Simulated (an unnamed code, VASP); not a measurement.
**H in VASP and in the unnamed code**

INCAR

```
PREC = Accurate
ENCUT = 900
EDIFF = 1E-7
ISMEAR = -1
SIGMA = 0.05
LREAL = F
LASPH = T
NELM = 80
ALGO = Fast
ISIF = 3
LWAVE = F
LCHARG = F
GGA = PE
IBRION = 2
NSW = 60
EDIFFG = -0.005
```

The input KPOINTS:

```
regular mesh
0
Gamma
  10 10 26
```

POSCAR

```
H
1.0
    2.6496387389      0.0000000000      0.0000000000
    0.0000000000      2.6496387389      0.0000000000
    0.0000000000      0.0000000000      0.9804929200
H
1
Direct
    0.0000000000      0.0000000000      0.5000000000
```

File input.yaml:

```yaml
crystal:
  lattice:
    - [2.6496387389, 0.0, 0.0]
    - [0.0, 2.6496387389, 0.0]
    - [0.0, 0.0, 0.98049292]
  atoms:
    - { symbol: H, position: [0.0, 0.0, 0.5] }
hamiltonian:
  xc: pbe
  pseudopotentials: { kind: paw }
kpoints:
  mp_grid: { grid: [10, 10, 26] }
scf:
  occupations: { method: fermi_dirac, width: 0.05 }
output:
  forces: true
  stress: true
  eigenvalues: true
  write_density: true
  write_potential: true
  elf: true
  volumetric_format: npy
relax:
  f_tol: 0.01
  max_steps: 40
  cell: { stress_tol: 0.05 }
```

Alike in both runs: task relaxation of cell and atoms; functional PBE; k mesh 10 × 10 × 26; occupations fermi-dirac, width 0.05 eV; no spin polarisation.

|  | VASP | unnamed code |
| --- | --- | --- |
| version | VASP 6.6.1 | unnamed code |
| potentials or method | VASP PAW PBE potentials, release 54 (H) | unnamed-code PAW |
| plane-wave cutoff (eV) | 900 | 420 |
| valence electrons in the cell | 1 | 1 |

The unnamed code gave:

| Property | Result |
| --- | --- |
| gap on the k mesh at the Fermi level, each at its own relaxed structure (eV) | none |
| relaxed volume (Å³/atom) | 11.49 |
| relaxed cell length with the largest relative difference (Å) | 3.413 |
| energy change over the relaxation (meV/atom) | -20 |

Task: Which values does VASP return?

Result: gap on the k mesh at the Fermi level, each at its own relaxed structure (eV): none; relaxed volume (Å³/atom): 11.15; relaxed cell length with the largest relative difference (Å): 3.363; energy change over the relaxation (meV/atom): -19.

A gap of «none» marks a metal or a gap that the smearing closes.

Caveats: the volume moved by over 15 %; the plane-wave basis is chosen anew once the cell has moved, so the energies of steps on either side of that aren't comparable (unnamed code).

How long it took:

|  | VASP | unnamed code |
| --- | --- | --- |
| wall time | not given | 11 s |
| run on | 1 core | 2 threads |
| processor | AMD EPYC 9R45 (Zen 5) | Arm Neoverse V2 |
| launch command | `mpirun -np 1 vasp_std > vasp.out` | `dft run input.yaml --threads 2 --pin off --max-ram 5632MiB --backend cpu --events-out ev --progress --plain --runs-dir out` |

Each time is that of a single run on a shared host, so it is rough. The unnamed code's time covers its whole relaxation, of 17 steps. The unnamed code was a development build.
